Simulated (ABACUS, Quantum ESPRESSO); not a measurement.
This is a calculation of CrB2 for Quantum ESPRESSO 7.5. 

Contents of pw.in:

```
&CONTROL
  calculation = 'scf'
  prefix = 'pwscf'
  outdir = './tmp'
  pseudo_dir = './pseudo'
  tprnfor = .true.
  tstress = .true.
  disk_io = 'low'
/
&SYSTEM
  ibrav = 0
  celldm(1) = 8
  nat = 3
  ntyp = 2
  ecutwfc = 45
  ecutrho = 360
  nbnd = 19
  occupations = 'smearing'
  smearing = 'fd'
  degauss = 0.00367493
  nspin = 2
  starting_magnetization(1) = 0.2143
  starting_magnetization(2) = 0
/
&ELECTRONS
  conv_thr = 6d-10
  electron_maxstep = 120
  mixing_beta = 0.3
/
ATOMIC_SPECIES
Cr    51.9961 cr_pbesol_v1.5.uspp.F.UPF
B     10.8100 b_pbesol_v1.4.uspp.F.UPF
CELL_PARAMETERS alat
  0.7015608237673   0.0000000000000   0.0000000000000
 -0.3507804118837   0.6075694956730   0.0000000000000
  0.0000000000000   0.0000000000000   0.7251824003251
ATOMIC_POSITIONS crystal
Cr     0.0000000000    0.0000000000    0.0000000000
B      0.6666666667    0.3333333333    0.5000000000
B      0.3333333333    0.6666666667    0.5000000000
K_POINTS automatic
10 10 9 0 0 0
```

File pp_density.in:

```
&INPUTPP
  prefix = 'pwscf'
  outdir = './tmp'
  filplot = 'density.dat'
  plot_num = 0
/
&PLOT
  nfile = 1
  filepp(1) = 'density.dat'
  iflag = 3
  output_format = 6
  fileout = 'density.cube'
/
```

Contents of pp_potential.in:

```
&INPUTPP
  prefix = 'pwscf'
  outdir = './tmp'
  filplot = 'potential.dat'
  plot_num = 11
/
&PLOT
  nfile = 1
  filepp(1) = 'potential.dat'
  iflag = 3
  output_format = 6
  fileout = 'potential.cube'
/
```

File pp_spin.in:

```
&INPUTPP
  prefix = 'pwscf'
  outdir = './tmp'
  filplot = 'spin.dat'
  plot_num = 6
/
&PLOT
  nfile = 1
  filepp(1) = 'spin.dat'
  iflag = 3
  output_format = 6
  fileout = 'spin.cube'
/
```

Potentials or basis: GBRV 1.5 PBEsol.

Run with:

```sh
$ OMP_NUM_THREADS=1 mpirun -n 2 pw.x -nk 2 -in pw.in > pw.out
$ OMP_NUM_THREADS=1 mpirun -n 1 pp.x -in pp_density.in > pp_density.out
$ OMP_NUM_THREADS=1 mpirun -n 1 pp.x -in pp_potential.in > pp_potential.out
$ OMP_NUM_THREADS=1 mpirun -n 1 pp.x -in pp_spin.in > pp_spin.out
```

Q: Set up the same calculation for ABACUS 3.10.1. Potentials or basis there: PseudoDojo NC SR 0.4.1 PBEsol standard, plane waves, cutoff 1293 eV.

A: As run (cutoffs and basis follow the program's own potentials, and thresholds, step limits or extra output files can differ):

Contents of INPUT:

```
INPUT_PARAMETERS
suffix              CrB2
calculation         scf
basis_type          pw
pseudo_dir          ./
symmetry            1
dft_functional      pbesol
ecutwfc             95
pseudo_rcut         7
nspin               2
nbands              16
ks_solver           dav
smearing_method     fd
smearing_sigma      0.00367493
scf_thr             1e-08
scf_nmax            100
mixing_type         broyden
mixing_beta         0.4
cal_force           1
cal_stress          1
out_chg             1
out_pot             2
out_elf             1
```

File STRU:

```
ATOMIC_SPECIES
Cr 51.9961 Cr.upf
B 10.8100 B.upf

LATTICE_CONSTANT
1.8897261246

LATTICE_VECTORS
2.9700000000 0.0000000000 0.0000000000
-1.4850000000 2.5720954492 0.0000000000
0.0000000000 0.0000000000 3.0700000000

ATOMIC_POSITIONS
Direct

Cr
0.0
1
0.0000000000 0.0000000000 0.0000000000 1 1 1 mag 3

B
0.0
2
0.6666666667 0.3333333333 0.5000000000 1 1 1 mag 0
0.3333333333 0.6666666667 0.5000000000 1 1 1 mag 0
```

The input KPT:

```
K_POINTS
0
Gamma
10 10 9 0 0 0
```

Potentials or basis: PseudoDojo NC SR 0.4.1 PBEsol standard, plane waves.

Run with:

```sh
$ OMP_NUM_THREADS=1 mpirun -np 4 abacus > log
```

Both were run:

|  | Quantum ESPRESSO | ABACUS |
| --- | --- | --- |
| Pressure | -10.7 GPa | -9.6 GPa |
| Net moment | 1.23 μB per cell | 1.33 μB per cell |
| Absolute moment | 1.32 μB per cell | 1.44 μB per cell |

The magnetic state is the one that the start led to; the real crystal's order can differ.

The cell lies far from this level's equilibrium.

Pressure is positive in compression.

Wall times with 3 atoms in the input: PBEsol single point in Quantum ESPRESSO, 24 s on 2 MPI ranks of Arm Neoverse V2. Each time covers all that its run computed. The hosts were shared with other jobs.
